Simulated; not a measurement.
# Run times of several calculations on ZrO2

Cell: 12 atoms, space group P2_1/c, a = 5.146 Å, b = 5.208 Å, c = 5.315 Å, α = 90.00°, β = 99.25°, γ = 90.00°.

All runs are DFT with the program on 1 thread of Intel Xeon Platinum 8488C (Sapphire Rapids) (x86_64; 16 cores open to the job, memory cap 3.0 GiB, no GPU), a shared host.

Task: Rank the runs by wall time, shortest first.
A. relaxation of the ions, PBE, gradients read without the response of the cores, 420 eV, 5×5×5 k-points, smearing 0.02 eV
B. single point at relaxed positions, r2SCAN, gradients read without the response of the cores, 500 eV, 5×5×5 k-points, smearing 0.02 eV
C. single point at relaxed positions, PBE with spin–orbit coupling, gradients read without the response of the cores, 420 eV, 5×5×5 k-points, smearing 0.02 eV
D. single point, PBE, gradients read without the response of the cores, 420 eV, 5×5×5 k-points, smearing 0.02 eV

Result: D (16 s, 0.59 GiB), B (34 s, 0.87 GiB), A (57 s, 0.63 GiB), C (2.7 min, 1.3 GiB).
